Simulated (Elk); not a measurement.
CdTe in Elk: the effect of functional

The system is CdTe.

```
Te Cd
1.0
     4.63327    0.00000    0.00000
    -2.31663    4.01253    0.00000
     0.00000    0.00000    7.60243
Te Cd
2 2
Direct
  0.66667 0.33333 0.87464
  0.33333 0.66667 0.37464
  0.66667 0.33333 0.50036
  0.33333 0.66667 0.00036
```

Measurements of this composition are mostly on another form, of space group No. 216.

Alike in all runs:

* Program: Elk 11.2.3 (patched build)
* Task: band structure
* Potentials or basis: APW+lo
* rgkmax: 8
* k mesh: 7 × 7 × 4
* Occupations: fermi-dirac, width 0.05 eV
* Spin: no spin polarisation

```tsv
functional	gap on the mesh (eV)
PBEsol	0.58
LDA	?
TB-mBJ	1.83
```

Question: What does the run with functional LDA give?

Answer: gap on the mesh 0.43 eV.

Caveats: spin-orbit coupling is left out, which moves the levels of the heavy elements; some core charge leaks from the spheres; this is a model potential without an energy functional, so only levels have meaning (some runs).

Wall-clock times with 4 atoms in the input: LDA band structure, 52 s; PBEsol band structure, 57 s; TB-mBJ band structure, 5.7 min. They ran on 8 threads of Arm Neoverse V1. Launch command: `OMP_NUM_THREADS=8 elk`. This isn't a like-for-like benchmark. The hosts were shared, so the times are rough.
